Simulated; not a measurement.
Runs of the program on GaAs. It takes space group P6_3mc (No. 186, hexagonal). Conventional cell: a = 3.994 Å, b = 3.994 Å, c = 6.586 Å, α = 90.00°, β = 90.00°, γ = 120.00°. As (site symmetry 3m) is surrounded by 4 Ga at 2.45 to 2.46 Å. Ga (site symmetry 3m) is surrounded by 4 As at 2.45 to 2.46 Å. Measurements of this composition are mostly on another form, of space group No. 216.

| task | level | potentials or basis | spin | cutoff (eV) | points for each segment of the path | gap on the mesh (eV) | pressure (GPa) | V0 of scaled cells (Å³/atom) | B0 (GPa) | largest force (eV/Å) |
| --- | --- | --- | --- | --- | --- | --- | --- | --- | --- | --- |
| equation of state | r2SCAN+D4 | built-in PAW | off | 500 | - | - | - | (c) | (b) | - |
| band structure | BPBE | built-in PAW | off | 420 | 14 | 0.45 | 2.6 | - | - | 0.01 |
| equation of state | revPBE+D3(BJ) | built-in PAW | off | 420 | - | - | - | 22.55 | 70 | - |
| band structure | PBEsol | built-in PAW | SOC, no magnetisation | 420 | 14 | 0.29 | -0.3 | - | - | 0.01 |
| equation of state | PBEsol | PseudoDojo PBEsol | off | 1143 | - | - | - | 22.67 | (a) | - |

Alike in all rows: cell as given; k mesh 8 × 8 × 4; smearing fermi-dirac 0.05 eV.

Problem. Fill in the values left out.

Solution. (a) 69; (b) 75; (c) 22.46.

Caveats: the cell was scaled at fixed shape and fractional positions, which overstates the stiffness of a crystal with free parameters, most of all of layers and chains (some runs); the PAW data sets come from PBE, with cores solved anew for the run's functional, which leaves a small shift of forces and pressure (some runs); the PAW data sets were made with another functional, which shifts forces and pressure a little (some runs); the potentials were made for another functional, which shifts forces and pressure (some runs).

A k mesh can miss the band edges, and rows without SOC leave out spin-orbit coupling on As, Ga.

Runs at the PBE level aren't shown here.

Wall times with 4 atoms in the input: BPBE band structure, 10 s; revPBE+D3(BJ) equation of state, 20 s; r2SCAN+D4 equation of state, 38 s; PBEsol band structure with spin-orbit coupling, 41 s; PBEsol equation of state, 56 s. They ran on 2 threads of Intel Xeon 6975P-C (Granite Rapids). This isn't a like-for-like benchmark. The hosts were shared, and the program was a development build.
